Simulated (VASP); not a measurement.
Runs of VASP 6.6.1 on MgSe. The structure is cubic, space group Fm-3m (No. 225). Conventional cell: a = 5.451 Å, b = 5.451 Å, c = 5.451 Å, α = 90.00°, β = 90.00°, γ = 90.00°. Se (site symmetry m-3m) is surrounded by 6 Mg at 2.73 Å. Around Mg (site symmetry m-3m) lie 6 Se at 2.73 Å. 

```csv
task,level,spin,cell,k mesh,cutoff (eV),smearing,grid for exact exchange (PRECFOCK),exchange at q = 0,mesh quality,gap on the mesh (eV),pressure (GPa)
relaxation of cell and atoms,PBE0,off,relaxed,4 × 4 × 4,600,fermi-dirac 0.05 eV,Fast,truncated,coarse,3.35,0.0
band structure,PBE0,off,as given,4 × 4 × 4,520,fermi-dirac 0.05 eV,Normal,truncated,coarse,3.37,0.6
single point,PBE0,"SOC, no magnetisation",as given,4 × 4 × 4,520,fermi-dirac 0.05 eV,Fast,default,coarse,-,0.6
single point,PBE,off,as given,8 × 8 × 8,520,gaussian 0.014 eV,-,-,not flagged,(a),1.9
```

Alike in all rows: potentials or basis VASP PAW PBE potentials, release 64 (Se, Mg).

Problem. Estimate the missing entries.

Solution. (a) 1.80.

Caveats: some runs use coarse meshes; the PAW data sets were made with another functional, which shifts forces and pressure a little (some runs).

A k mesh can miss the band edges, and rows without SOC leave out spin-orbit coupling on Se.

Wall times with 2 atoms in the input: PBE single point, 6.2 s; PBE0 cell relaxation, 2.2 min; PBE0 single point with spin-orbit coupling, 2.5 min; PBE0 band structure, 14 min. They ran on one MPI rank of Intel Xeon 6975P-C (Granite Rapids). The times give a sense of scale, and aren't a controlled comparison. The hosts were shared, so the times are rough.
